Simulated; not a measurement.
## IrRh3: pressure against volume

IrRh3, I4/mmm, a = 3.837 Å, c = 7.680 Å. The structure is a Materials Project entry; whether it is the stable form wasn't checked. The program: PBE, PAW, 420 eV, Γ-centred 16×16×16 mesh on 4 atoms, Gaussian smearing 0.10 eV; no spin polarisation. Shape and atoms are relaxed at each volume; pressure is positive in compression.

| V (Å³/atom) | P (GPa) |
| --- | --- |
| 12.437 | ? |
| 12.861 | 33.73 |
| 13.285 | 20.37 |
| 13.709 | 9.25 |
| 14.133 | -0.01 |
| 14.557 | -7.69 |
| 14.981 | -14.07 |
| 15.546 | -20.87 |

**Question.** Take V0 = 14.133 Å³/atom, count pressures from its P0 = -0.01 GPa, fit the third-order Birch–Murnaghan form to the other rows, and predict the missing pressure.

**Answer.** With the Eulerian strain f = ½[(V0/V)^(2/3) − 1] and y = (P − P0)/[3f(1 + 2f)^(5/2)], the form is the line y = B0 + 1.5 B0 (B0′ − 4) f. Rows (f, y): 0.03245, 296.2; 0.02106, 291.0; 0.01026, 285.9; -0.00976, 275.5; -0.01905, 271.1; -0.03078, 264.8. Means f = 0.0006967, y = 280.75; Σ(Δf)² = 0.003004, ΣΔfΔy = 1.496; the slope is their ratio. y = 280.4 + 498.0 f GPa, so B0 = 280.4 GPa and B0′ = 4 + 2 × (498.0)/(3 × 280.4) = 5.18. At V = 12.437, f = 0.04448, y = 302.55 and P = 49.95 GPa. The run gave 49.78 GPa, so the fit is 0.17 GPa too high, a small miss on the scale of the series.

Spin–orbit coupling is left out, which can shift energies with elements as heavy as these.

Wall times with 4 atoms in the input, where recorded: PBE fixed-volume relaxation (7 runs), 73 to 89 s each; PBE cell relaxation, 3.5 min. They ran on one thread (processor not recorded). Launch command: `dft run input.yaml --threads 1 --pin off --max-ram 2560MiB --backend cpu --events-out ev --progress --plain --runs-dir out`. This isn't a like-for-like benchmark. The program was a development build.
